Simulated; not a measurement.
# Structures of TiBr3: which is lowest?

Plane-wave DFT with scalar-relativistic PAW potentials, cutoff 420 eV, Γ-centred meshes chosen by cell and gap, Gaussian smearing with energies taken to zero width. Every cell was relaxed (cell and atoms) in a run of its own, within the symmetry of its start. Functional: PBE.

Relaxed structures (starts from databases or built by putting these elements on another compound's sites):
A. R-3, 8 atoms in the computed cell, a = 6.509 Å, c = 21.433 Å; sites (symmetry × multiplicity) Ti 3. × 6, Br 1 × 18; start: database
B. P-1, 8 atoms in the computed cell, a = 6.429 Å, b = 6.475 Å, c = 8.100 Å, α = 90.3°, β = 113.4°, γ = 119.7°; sites (symmetry × multiplicity) Ti 1 × 2, Br 1 × 2 + 1 × 2 + 1 × 2; start: database

Problem. Rank them by energy. Could pressure change the order?

Solution.
```tsv
structure	group	E − E(lowest) (meV/atom)	V (Å³/atom)	gap on mesh (eV)
B	P-1	0.0	32.51	0.00
A	R-3	2.7	32.77	0.00
```

B and A are level within the 5 meV/atom that separate runs leave open. The two lowest differ in volume by under 3 %, too little for a first-order estimate of what pressure does to that pair (other pairs aren't weighed here). Other structures may lie lower than all of these, and vibrations aren't counted.

Each cell of TiBr3 holds layers, and where no dispersion correction was added their binding is poorly described. Magnetic cells started from one order each; another order can shift an energy by tens of meV per atom.

Of two timed runs behind this (PBE cell relaxation; inputs of 8 atoms), the shorter took 86 s of wall time and the longer 3 min, on 1 to 4 threads of Intel Xeon 6975P-C (Granite Rapids) or Intel Xeon Platinum 8375C (Ice Lake). Launch command of the longer: `dft run input.yaml --threads 4 --pin off --max-ram 10240MiB --backend cpu --events-out ev --progress --plain --runs-dir out`. The hosts were shared with other jobs. The program was a development build.
